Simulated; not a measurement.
# LaIrSi3 (LaSi3Ir-type): other levels of theory at one geometry

An exercise on one series of results from a longer session: the logs are not shown, and one member is left open.

Computed with an electronic-structure code (DFT at several levels, plane waves, PAW, unless a step's input says otherwise).

1 further run of the same task is left out (it didn't finish).

## The system as given

The structure is tetragonal, space group I4mm (No. 107). The conventional cell has a = 4.300 Å, b = 4.300 Å, c = 9.889 Å, α = 90.00°, β = 90.00°, γ = 90.00°. La (site symmetry 4mm) is surrounded by 12 Si at 3.16 to 3.38 Å and 5 Ir at 3.41 Å. Around Si (site symmetry 2mm) lie 2 Ir at 2.40 Å and 2 Si at 2.61 Å and 4 La at 3.18 to 3.38 Å. Si (site symmetry 4mm) has 1 Ir at 2.39 Å and 4 Si at 2.61 Å and 4 La at 3.16 Å as nearest neighbours. Around Ir (site symmetry 4mm) lie 5 Si at 2.39 to 2.40 Å.

Coordinates:

```cif
data_structure
_symmetry_space_group_name_H-M 'I4mm'
_symmetry_Int_Tables_number 107
_cell_length_a 4.3002
_cell_length_b 4.3002
_cell_length_c 9.8895
_cell_angle_alpha 90.000
_cell_angle_beta 90.000
_cell_angle_gamma 90.000
_cell_volume 182.87
loop_
_atom_site_label
_atom_site_type_symbol
_atom_site_symmetry_multiplicity
_atom_site_Wyckoff_symbol
_atom_site_fract_x
_atom_site_fract_y
_atom_site_fract_z
_atom_site_occupancy
La1 La 2 a 0.50000 0.50000 0.49866 1
Si1 Si 4 b 0.00000 0.50000 0.26234 1
Si2 Si 2 a 0.00000 0.00000 0.41206 1
Ir1 Ir 2 a 0.50000 0.50000 0.15409 1
```

An earlier run at PBE left this cell at 18.287 Å³/atom and 0.00 GPa (10×10×10 mesh), metallic.

Levels to run: PBE+SOC; r²SCAN; PBEsol; LDA. Hardware: 4 threads of Intel Xeon 6975P-C (Granite Rapids), shared host.

Set-up of the first run:

Input file input.yaml:

```yaml
crystal:
  lattice:
    - [-2.1500750477, 2.1500750477, 4.9447445232]
    - [2.1500750477, -2.1500750477, 4.9447445232]
    - [2.1500750477, 2.1500750477, -4.9447445232]
  atoms:
    - { symbol: La, position: [-0.0013369268, -0.0013369268, 0.0] }
    - { symbol: Si, position: [0.7623426178, 0.2623426178, 0.5] }
    - { symbol: Si, position: [0.2623426178, 0.7623426178, 0.5] }
    - { symbol: Si, position: [0.4120598231, 0.4120598231, 0.0] }
    - { symbol: Ir, position: [0.6540918681, 0.6540918681, 0.0] }
basis:
  ecutwfc: 420
  ecutrho_ratio: 4
kpoints:
  mp_grid: { grid: [10, 10, 10] }
hamiltonian:
  xc: pbe
scf:
  occupations: { method: gaussian, width: 0.05 }
output:
  forces: true
  stress: true
  eigenvalues: true
  populations: true
  hubbard: { sites: [{ species: La, l: f }] }
  dos: { projected: true, de: 0.02 }
  write_density: true
  write_potential: true
  elf: true
  volumetric_format: npy
magnetization:
  noncollinear: true
  spin_orbit: true
```

The run is started by

```bash
dft run input.yaml --threads 4 --pin off --max-ram 8192MiB --backend cpu --events-out ev --progress --plain --runs-dir out
```

Among the steps run: PBE+SOC; r²SCAN; PBEsol; LDA.

One of the session's tables, all rows but one given; the rest of the session is left out.

| level | pressure (GPa) |
| --- | --- |
| PBE | 0.0 |
| LDA | ? |
| PBEsol | -3.9 |
| PBE+SOC | -0.1 |
| r²SCAN | -1.2 |

Estimate the missing values for LDA.

The run gave: pressure (GPa): -6.2. In the column «pressure (GPa)» it is the lowest.

The pressure runs from -6.2 GPa (LDA) to 0.0 GPa (PBE); a negative pressure means that level wants a smaller cell, a positive one a larger cell. Total energies of different levels have different zeros and can't be compared.
